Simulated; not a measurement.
# Fe (Im-3m): settings compared, part 2 of 3

Earlier steps stand in the parts before.

## Step 4: Atomic charges, LDA+U, collinear spin, ferromagnetic start

The input, run.py:

```python
import json

import ase.io
import numpy as np

import dft as az

atoms = ase.io.read("POSCAR", format="vasp")
atoms.set_initial_magnetic_moments([3.0])

calculation = (
    az.Crystal.from_ase(atoms)
    .calculation()
    .basis(density_ratio=9)
    .kpoints(13, 13, 13)
    .functional("lda")
    .pseudopotentials(kind="paw", partial_waves="polarizable")
    .hubbard(projectors="all-electron-atomic", double_counting="amf")
    .hubbard("Fe", "d", u_eff=4.5)
    .spin("collinear")
    .occupations(method="cold", width=0.15)
    .density()
    .potential()
    .output_files(volumetric_format="npy")
    .populations()
    .electron_localization_function()
    .bader_charges()
    .forces()
    .stress()
    .band_table(publish=True)
)
outcome = calculation.run(threads=2, events_out="events.jsonl")

report = outcome.report
for line in open("events.jsonl"):
    event = json.loads(line)
    if event["event"] == "scf_iter":
        d = event["data"]
        print(f"SCF {d['iter']:3d}  HF = {d['harris_foulkes_ev']:.6f} eV  dr2 = {d['dr2_ev']:.2e} eV")
    elif event["event"] in ("relax_step", "md_step"):
        d = event["data"]
        print(f"{event['event']} {d['step']:3d}  E = {d['lagrangian_ev']:.6f} eV")
np.set_printoptions(precision=5, suppress=True, linewidth=110)
print("converged:", report["converged"], "after", report["n_iterations"], "iterations")
print(f"free energy {report['free_energy_ev']:.6f} eV, Fermi level {report['fermi_energy_ev']:.4f} eV")
for key in ("band_edges_ev", "magnetization_mub", "site_moments_mub", "site_moments_nc_mub", "forces_ev_ang",
                "stress_gpa", "kpoints_frac", "eigenvalues_ev"):
    if report.get(key) is not None:
        print(key, np.array(report[key]), sep="\n")
```

The input, POSCAR:

```
Fe
1.0
   -1.4430000000      1.4430000000      1.4430000000
    1.4430000000     -1.4430000000      1.4430000000
    1.4430000000      1.4430000000     -1.4430000000
Fe
1
Direct
    0.0000000000      0.0000000000      0.0000000000
```

Potentials or basis: built-in PAW polarizable.

On the command line:

```sh
$ python run.py
```

The program printed:

```text
DeckWarning: basis.ecutwfc = 420 eV, auto-derived from the records' recommended cutoffs: set by Fe (normal level)
PlacementWarning: RAYON_NUM_THREADS=2 ignored (pool sized by the plan → 2); use plan(threads=…)
SCF   1  HF = -4419.711895 eV  dr2 = 3.57e-01 eV
SCF   2  HF = -4419.745382 eV  dr2 = 7.96e-03 eV
SCF   3  HF = -4419.801731 eV  dr2 = 1.21e-02 eV
SCF   4  HF = -4419.848825 eV  dr2 = 4.83e-03 eV
SCF   5  HF = -4419.893588 eV  dr2 = 5.68e-04 eV
SCF   6  HF = -4419.935566 eV  dr2 = 2.13e-03 eV
SCF   7  HF = -4419.972016 eV  dr2 = 3.86e-03 eV
SCF   8  HF = -4420.000794 eV  dr2 = 4.12e-03 eV
SCF   9  HF = -4420.021691 eV  dr2 = 3.33e-03 eV
SCF  10  HF = -4420.039440 eV  dr2 = 5.62e-03 eV
[... 22 lines left out ...]
SCF   4  HF = -4420.162466 eV  dr2 = 3.79e-07 eV
SCF   5  HF = -4420.162526 eV  dr2 = 1.22e-07 eV
SCF   1  HF = -4420.162526 eV  dr2 = 1.22e-07 eV
SCF   2  HF = -4420.162524 eV  dr2 = 1.22e-06 eV
SCF   3  HF = -4420.162526 eV  dr2 = 2.16e-07 eV
SCF   4  HF = -4420.162526 eV  dr2 = 1.02e-09 eV
SCF   1  HF = -4420.162526 eV  dr2 = 1.22e-07 eV
SCF   2  HF = -4420.162545 eV  dr2 = 1.19e-07 eV
SCF   3  HF = -4420.162620 eV  dr2 = 1.59e-08 eV
SCF   4  HF = -4420.162620 eV  dr2 = 1.45e-09 eV
converged: True after 29 iterations
free energy -4420.146191 eV, Fermi level 17.0709 eV
magnetization_mub
1.57311959993031
site_moments_mub
[1.53537]
forces_ev_ang
[[ 0. -0.  0.]]
stress_gpa
[[-16.82678   0.       -0.     ]
 [ -0.      -16.82678   0.     ]
 [  0.       -0.      -16.82678]]
kpoints_frac
[[ 0.       0.       0.     ]
 [ 0.       0.       0.07692]
 [ 0.       0.       0.15385]
 [ 0.       0.       0.23077]
 [ 0.       0.       0.30769]
 [ 0.       0.       0.38462]
 [ 0.       0.       0.46154]
[... 74 lines left out ...]
 [ 0.38462  0.46154 -0.46154]
 [ 0.38462 -0.46154 -0.46154]
 [ 0.46154  0.46154 -0.46154]]
eigenvalues_ev
[[-69.86838 -36.09374 -36.09374 ...  40.63887  40.63887  45.69281]
 [-69.8646  -36.11451 -36.1006  ...  40.30513  40.51826  44.80229]
 [-69.85388 -36.1718  -36.11959 ...  39.10767  40.24832  42.72873]
 ...
 [-68.03764 -34.69576 -34.66977 ...  27.75117  33.59042  34.79415]
 [-68.03488 -34.68975 -34.68975 ...  26.61614  34.04079  34.04079]
 [-68.0319  -34.68748 -34.68509 ...  26.86692  33.21091  33.65693]]
```

It took 24 s on 2 threads of Arm Neoverse V2, shared host; peak memory 0.75 GiB.

Results:

- Free energy: -4420.1462 eV
- Pressure: -16.8 GPa
- Band gap on the k mesh: none (metal or under the smearing width)
- Net moment: 1.57 μB per cell
- Absolute moment: 1.59 μB per cell
- Site moments: Fe +1.54 μB

Eigenvalues of the final occupation matrices:
| site | spin | trace | eigenvalues |
| --- | --- | --- | --- |
| site 1 | 1 | 4.34 | 0.80 0.80 0.80 0.97 0.97 |
| site 1 | 2 | 2.80 | 0.19 0.19 0.81 0.81 0.81 |

Caveat: the magnetic or orbital state may not be the lowest; the U is typed as a test and isn't derived for this compound. The state reached can hang on the start; a lower one may exist.

## Step 5: Equation of state, RPBE, collinear spin, ferromagnetic start

The input, run.py:

```python
import json

import ase.io
import numpy as np
from ase.calculators.calculator import CalculationFailed, Calculator
from ase.stress import full_3x3_to_voigt_6_stress
from ase.units import GPa
from ase.eos import EquationOfState

import dft as az

class DftCalculator(Calculator):
    implemented_properties = ["energy", "free_energy", "forces", "stress", "magmom"]

    def calculate(self, atoms, properties, system_changes):
        super().calculate(atoms, properties, system_changes)
        structure = atoms.copy()
        structure.set_constraint()
        structure.set_momenta(None)
        structure.set_masses(None)
        outcome = (
            az.Crystal.from_ase(structure)
            .calculation()
            .basis(xc_grid=2)
            .kpoints(13, 13, 13)
            .functional("rpbe")
            .pseudopotentials(kind="nc")
            .spin("collinear")
            .scf(tolerance=2e-10)
            .occupations(method="fermi_dirac", width=0.1)
            .forces()
            .stress()
            .run(threads=2)
        )
        if not outcome.report["converged"]:
            raise CalculationFailed("SCF not converged")
        report = outcome.report
        self.results = {
            "free_energy": report["lagrangian_ev"],
            "energy": report["lagrangian_ev"],
            "forces": np.array(report["forces_ev_ang"]),
            "stress": -GPa * full_3x3_to_voigt_6_stress(report["stress_gpa"]),
            "magmom": report["magnetization_mub"],
        }

np.set_printoptions(precision=5, suppress=True, linewidth=110)
atoms = ase.io.read("POSCAR", format="vasp")
atoms.set_initial_magnetic_moments([3.0])
atoms.calc = DftCalculator()
cell = atoms.cell.copy()
volumes, energies = [], []
for x in (0.94, 0.96, 0.98, 1.0, 1.02, 1.04, 1.06):
    atoms.set_cell(cell * x ** (1 / 3), scale_atoms=True)
    volumes.append(atoms.get_volume() / len(atoms))
    energies.append(atoms.get_potential_energy() / len(atoms))
    print(f"x {x:.2f}  V = {volumes[-1]:.4f} A^3/atom  E = {energies[-1]:.6f} eV/atom  P = {-atoms.get_stress()[:3].mean() / GPa:.3f} GPa")
v0, e0, b0 = EquationOfState(volumes, energies, eos="sjeos").fit()
print(f"V0 = {v0:.4f} A^3/atom, E0 = {e0:.6f} eV/atom, B0 = {b0 / GPa:.2f} GPa")
```

POSCAR is that of step 4.

Potentials or basis: NC.

On the command line:

```sh
$ python run.py
```

Run time: 21 s. Hardware: 2 threads of Arm Neoverse V2, shared host; peak memory 0.48 GiB.

The run converged. Its results:

| Property | Result |
| --- | --- |
| Equilibrium volume | 11.74 Å³/atom (rough: see the caveat) |
| Bulk modulus | 144 GPa (rough) |

Energy against volume, from the lowest point:
```
volume (Å³/atom)  energy (meV/atom)
          11.298               8.69
          11.538               1.67
          11.778               0.00
          12.019               2.67
          12.259               8.68
          12.499              17.13
          12.740              27.58
```

Caveat: the potentials were made for another functional, which shifts forces and pressure; the fit is doubtful: noisy points or a state that changes with volume; the thresholds are loose for stress.

## Step 6: Relaxation of cell and atoms, PBE+D3(BJ)+ATM+U, collinear spin, ferromagnetic start

The input, run.py:

```python
import json

import ase.io
import numpy as np
import spglib
from ase.calculators.calculator import CalculationFailed, Calculator
from ase.stress import full_3x3_to_voigt_6_stress
from ase.units import GPa
from ase.optimize import LBFGS
from ase.filters import StrainFilter

import dft as az

class DftCalculator(Calculator):
    implemented_properties = ["energy", "free_energy", "forces", "stress", "magmom"]

    def calculate(self, atoms, properties, system_changes):
        super().calculate(atoms, properties, system_changes)
        structure = atoms.copy()
        structure.set_constraint()
        structure.set_momenta(None)
        structure.set_masses(None)
        outcome = (
            az.Crystal.from_ase(structure)
            .calculation()
            .basis(xc_grid=2)
            .kpoints(13, 13, 13)
            .functional("pbe", dispersion="d3bjatm")
            .pseudopotentials(kind="paw")
            .hubbard(projectors="ortho-atomic")
            .hubbard("Fe", "d", u_eff=3.0)
            .spin("collinear")
            .scf(tolerance=2e-10)
            .occupations(method="methfessel_paxton", width=0.01)
            .forces()
            .stress()
            .run(threads=2)
        )
        if not outcome.report["converged"]:
            raise CalculationFailed("SCF not converged")
        report = outcome.report
        self.results = {
            "free_energy": report["lagrangian_ev"],
            "energy": report["lagrangian_ev"],
            "forces": np.array(report["forces_ev_ang"]),
            "stress": -GPa * full_3x3_to_voigt_6_stress(report["stress_gpa"]),
            "magmom": report["magnetization_mub"],
        }

np.set_printoptions(precision=5, suppress=True, linewidth=110)
atoms = ase.io.read("Fe.cif")
cell, frac, numbers = spglib.find_primitive((atoms.cell[:], atoms.get_scaled_positions(), atoms.numbers), symprec=1e-5)
atoms = ase.Atoms(numbers, cell=cell, scaled_positions=frac, pbc=True)
atoms.set_initial_magnetic_moments([3.0])
atoms.calc = DftCalculator()
LBFGS(StrainFilter(atoms)).run(fmax=0.05, steps=30)
print(f"final energy {atoms.get_potential_energy():.6f} eV, volume {atoms.get_volume() / len(atoms):.4f} A^3/atom")
print("stress (GPa)", atoms.get_stress() / GPa)
print("cell (A)", atoms.cell[:], "scaled positions", atoms.get_scaled_positions(wrap=False), sep="\n")
```

The input, Fe.cif:

```cif
data_Fe
_cell_length_a 2.88600000
_cell_length_b 2.88600000
_cell_length_c 2.88600000
_cell_angle_alpha 90.00000000
_cell_angle_beta 90.00000000
_cell_angle_gamma 90.00000000
_space_group_name_H-M_alt 'Im-3m'
_space_group_name_Hall '-I 4 2 3'
_space_group_IT_number 229
loop_
_space_group_symop_operation_xyz
'x,y,z'
'-x,-y,-z'
'-y,x,z'
'y,-x,-z'
'-x,-y,z'
'x,y,-z'
'y,-x,z'
'-y,x,-z'
'x,-y,-z'
'-x,y,z'
'-y,-x,-z'
'y,x,z'
'-x,y,-z'
'x,-y,z'
'y,x,-z'
'-y,-x,z'
'z,x,y'
'-z,-x,-y'
'z,-y,x'
'-z,y,-x'
'z,-x,-y'
'-z,x,y'
'z,y,-x'
'-z,-y,x'
'-z,x,-y'
'z,-x,y'
'-z,-y,-x'
'z,y,x'
'-z,-x,y'
'z,x,-y'
'-z,y,x'
'z,-y,-x'
'y,z,x'
'-y,-z,-x'
'x,z,-y'
'-x,-z,y'
'-y,z,-x'
'y,-z,x'
'-x,z,y'
'x,-z,-y'
'-y,-z,x'
'y,z,-x'
'-x,-z,-y'
'x,z,y'
'y,-z,-x'
'-y,z,x'
'x,-z,y'
'-x,z,-y'
'x+1/2,y+1/2,z+1/2'
'-x+1/2,-y+1/2,-z+1/2'
'-y+1/2,x+1/2,z+1/2'
'y+1/2,-x+1/2,-z+1/2'
'-x+1/2,-y+1/2,z+1/2'
'x+1/2,y+1/2,-z+1/2'
'y+1/2,-x+1/2,z+1/2'
'-y+1/2,x+1/2,-z+1/2'
'x+1/2,-y+1/2,-z+1/2'
'-x+1/2,y+1/2,z+1/2'
'-y+1/2,-x+1/2,-z+1/2'
'y+1/2,x+1/2,z+1/2'
'-x+1/2,y+1/2,-z+1/2'
'x+1/2,-y+1/2,z+1/2'
'y+1/2,x+1/2,-z+1/2'
'-y+1/2,-x+1/2,z+1/2'
'z+1/2,x+1/2,y+1/2'
'-z+1/2,-x+1/2,-y+1/2'
'z+1/2,-y+1/2,x+1/2'
'-z+1/2,y+1/2,-x+1/2'
'z+1/2,-x+1/2,-y+1/2'
'-z+1/2,x+1/2,y+1/2'
'z+1/2,y+1/2,-x+1/2'
'-z+1/2,-y+1/2,x+1/2'
'-z+1/2,x+1/2,-y+1/2'
'z+1/2,-x+1/2,y+1/2'
'-z+1/2,-y+1/2,-x+1/2'
'z+1/2,y+1/2,x+1/2'
'-z+1/2,-x+1/2,y+1/2'
'z+1/2,x+1/2,-y+1/2'
'-z+1/2,y+1/2,x+1/2'
'z+1/2,-y+1/2,-x+1/2'
'y+1/2,z+1/2,x+1/2'
'-y+1/2,-z+1/2,-x+1/2'
'x+1/2,z+1/2,-y+1/2'
'-x+1/2,-z+1/2,y+1/2'
'-y+1/2,z+1/2,-x+1/2'
'y+1/2,-z+1/2,x+1/2'
'-x+1/2,z+1/2,y+1/2'
'x+1/2,-z+1/2,-y+1/2'
'-y+1/2,-z+1/2,x+1/2'
'y+1/2,z+1/2,-x+1/2'
'-x+1/2,-z+1/2,-y+1/2'
'x+1/2,z+1/2,y+1/2'
'y+1/2,-z+1/2,-x+1/2'
'-y+1/2,z+1/2,x+1/2'
'x+1/2,-z+1/2,y+1/2'
'-x+1/2,z+1/2,-y+1/2'
loop_
_atom_site_label
_atom_site_type_symbol
_atom_site_symmetry_multiplicity
_atom_site_Wyckoff_symbol
_atom_site_fract_x
_atom_site_fract_y
_atom_site_fract_z
_atom_site_occupancy
Fe1 Fe 2 a 0.0000000000 0.0000000000 0.0000000000 1
```

Potentials or basis: built-in PAW.

On the command line:

```sh
$ python run.py
```

The program printed:

```text
DeckWarning: basis.ecutwfc = 420 eV, auto-derived from the records' recommended cutoffs: set by Fe (normal level)
DeckWarning: output.stress: scf.convergence.dr2_threshold = 2e-10 eV is looser than the 1e-10 eV advised for a printed stress (1e-10 eV for each atom of the cell: 1). What an SCF threshold leaves in a stress goes as its square root, and in the free energy as the threshold itself, and one threshold admits the most on a small cell: of the crystals measured, under no hybrid functional and no lock of the moments, on runs that ended w [...]
PlacementWarning: RAYON_NUM_THREADS=2 ignored (pool sized by the plan → 2); use plan(threads=…)
       Step          Energy          fmax
LBFGS:    0    -4478.742314        0.022507
final energy -4478.742314 eV, volume 12.0187 A^3/atom
stress (GPa) [-0.17323 -0.17323 -0.17323 -0.      -0.      -0.     ]
cell (A)
[[-1.443  1.443  1.443]
 [ 1.443 -1.443  1.443]
 [ 1.443  1.443 -1.443]]
scaled positions
[[-0.  0.  0.]]
```

engine_input.yaml:

```text
crystal:
  lattice:
    - [-1.4430000000000003, 1.4430000000000003, 1.4430000000000003]
    - [1.4430000000000003, -1.4430000000000003, 1.4430000000000003]
    - [1.4430000000000003, 1.4430000000000003, -1.4430000000000003]
  atoms:
    - { symbol: Fe, position: [0.0, 0.0, 0.0], spin: 3.0 }
basis:
  xc_grid: 2
kpoints:
  mp_grid:
    grid: [13, 13, 13]
hamiltonian:
  xc: pbe
  dispersion: d3bjatm
  pseudopotentials:
    kind: paw
  hubbard:
    sites:
      - { species: Fe, l: d, u_eff: 3.0 }
    projectors: ortho-atomic
magnetization:
  spin_polarized: true
scf:
  convergence:
    dr2_threshold: 2.0e-10
  occupations:
    method: methfessel_paxton
    width: 0.01
output:
  forces: true
  stress: true
```

It took 3.2 s on 2 threads of Arm Neoverse V2, shared host; peak memory 0.41 GiB.

Results:

* Free energy: -4478.7423 eV
* Pressure after relaxing: 0.2 GPa
* Net moment: 2.67 μB per cell
* Absolute moment: 2.91 μB per cell
* Site moments: Fe +2.78 μB

Final structure:
```yaml
crystal:
  lattice:
    - [-1.44300, 1.44300, 1.44300]
    - [1.44300, -1.44300, 1.44300]
    - [1.44300, 1.44300, -1.44300]
  atoms:
    - { symbol: Fe, position: [0.00000, 0.00000, 0.00000] }
```

Eigenvalues of the final occupation matrices:
```
  site  spin  trace               eigenvalues
site 1     1   4.87  0.97 0.97 0.97 0.98 0.98
site 1     2   1.98  0.27 0.27 0.48 0.48 0.48
```

Caveat: the magnetic or orbital state may not be the lowest; the relaxation stopped at its first step, so nothing moved; the U is typed as a test and isn't derived for this compound; the thresholds are loose for stress.

(Part 2 of 3 ends here.)
